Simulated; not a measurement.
**Epitaxial strain in BaAu$_{2}$: moduli and critical thickness**

Method: DFT PBE, scalar-relativistic, plane waves, PAW. Settings: 420 eV cutoff, 12×12×10 k-mesh, Gaussian smearing of 0.10 eV, no spin polarisation.

Starting point, cell and atoms relaxed:

```
Ba Au
1.0
     4.87957    0.00000    0.00000
    -2.43978    4.22583    0.00000
     0.00000    0.00000    4.23585
Ba Au
1 2
Cartesian
  0.0000 0.0000 0.0000
  0.0000 2.8172 2.1179
  2.4398 1.4086 2.1179
```

The a-b plane is strained alike in both directions, as on a substrate, while c and the atoms relax within the symmetry that the strain leaves. Stress is positive in compression; energies are free energies at the smearing used, per atom. In a metal the modulus and the response of c depend on the k mesh and the smearing, and in simple metals such as Al they can be off by tens of per cent.

Spin–orbit coupling is left out, which can shift energies with elements as heavy as these.

| strain (%) | c (Å) | σ in plane (GPa) | ΔE (meV/atom) |
| --- | --- | --- | --- |
| -6.0 | 4.5485 | 8.93 | 86.09 |
| -4.0 | 4.4508 | 5.18 | 34.91 |
| -2.0 | 4.3460 | 2.28 | 8.03 |
| +0.0 | 4.2359 | -0.01 | 0.00 |
| +2.0 | 4.1276 | -1.91 | 7.04 |
| +4.0 | 4.0481 | -3.73 | 27.61 |
| +6.0 | 3.9748 | -5.25 | 60.25 |

Task: Get the biaxial modulus twice, from the stresses and from the energies of the innermost pair.

Result: From stress: M = −Δσ/Δε = (2.28 − (-1.91)) / 0.040 = 105 GPa. Two in-plane directions each store σε/2, so the energy density is Mε²: M = (mean ΔE)/(V ε²) = 7.54 meV / (29.115 Å³ × 0.020²) × 0.16022 GPa Å³/meV = 104 GPa. The two agree.

Task: How well does Mε², with M from the stresses, predict the outermost points?

Result: 68.5 meV predicted against 86.1 computed at -6.0 %; 68.5 meV predicted against 60.2 computed at +6.0 %. Compression costs more than stretching, the usual sign of bonds that stiffen as they shorten.

Task: How does c respond, and up to what thickness can a film with 1 % or 2 % misfit stay coherent on a thick substrate?

Result: c answers with ε_c = −1.29 ε. In an isotropic solid that ratio is 2ν/(1 − ν), so ν = r/(2 + r) = 0.39. A film of thickness h stores Mε²h per area, 10.5 mJ/m² per nm at 1 %. The Matthews–Blakeslee balance for pure edge misfit dislocations, h = b/(8πf(1 + ν)) × (ln(h/b) + 1), with b taken as the in-plane vector a = 4.88 Å, solved by iteration, gives 4.5 nm at f = 1 % and 1.5 nm at 2 %. This is an isotropic estimate in which the moduli cancel; the real Burgers vector, glide system, anisotropy and slow kinetics can shift it by a factor of a few, mostly upward.

Wall times with 3 atoms in the input, where recorded: PBE single point, 20 s; PBE cell relaxation (6 runs), 69 to 81 s each. They ran on one thread (processor not recorded). Each time covers all that its run computed. The program was a development build.
